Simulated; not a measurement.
The system is ZnCo3C.

```
Zn Co C
1.0
     3.72695    0.00000    0.00000
     0.00000    3.72695    0.00000
     0.00000    0.00000    3.72695
Zn Co C
1 3 1
Direct
  0.00000 0.00000 0.00000
  0.50000 0.00000 0.50000
  0.50000 0.50000 0.00000
  0.00000 0.50000 0.50000
  0.50000 0.50000 0.50000
```

The cell comes from a database or a generator and needn't be the stable form of this composition.

Base run:

- Program: an electronic-structure code
- Functional: PBE
- Potentials or basis: built-in PAW
- Cutoff: 420 eV (not typed: the program's choice for these potentials)
- k mesh: 6 × 6 × 6
- Occupations: fermi-dirac, width 0.05 eV
- Spin: collinear spin, ferromagnetic start
- Starting moments: [0.0, 3.0, 3.0, 3.0, 0.0] μB
- Fixed moment: 9 μB

Its results: pressure 44.3 GPa; site moments Zn +0.32; Co +2.31; C +0.40 μB.

After a change of settings the same cell gave: pressure 1.6 GPa; site moments Zn -0.02; Co +0.51; C -0.04 μB. Which change was it?
A. fixed moment from 9 μB to 6 μB; moments at the start from [0.0, 3.0, 3.0, 3.0, 0.0] to [0.0, 2.0, 2.0, 2.0, 0.0]
B. fixed moment from 9 μB to 7.5 μB; moments at the start from [0.0, 3.0, 3.0, 3.0, 0.0] to [0.0, 2.5, 2.5, 2.5, 0.0]
C. fixed moment from 9 μB to 1.5 μB; moments at the start from [0.0, 3.0, 3.0, 3.0, 0.0] to [0.0, 0.5, 0.5, 0.5, 0.0]
D. fixed moment from 9 μB to 4.5 μB; moments at the start from [0.0, 3.0, 3.0, 3.0, 0.0] to [0.0, 1.5, 1.5, 1.5, 0.0]

C.

Caveats: the total moment is fixed, so each spin has its own Fermi level; the thresholds are loose for stress; the pressure on the cell as given is tens of GPa (some runs).

Time and hardware: 7 timed runs behind this (PBE single point; inputs of 5 atoms) took 3.4 to 4.8 s of wall time each (median 3.7 s), on 2 threads of Intel Xeon Platinum 8259CL (Skylake/Cascade Lake). Launch command: `dft run input.yaml --threads 2 --pin off --max-ram 5632MiB --backend cpu --events-out ev --progress --plain --runs-dir out`. The hosts were shared, and the program was a development build.
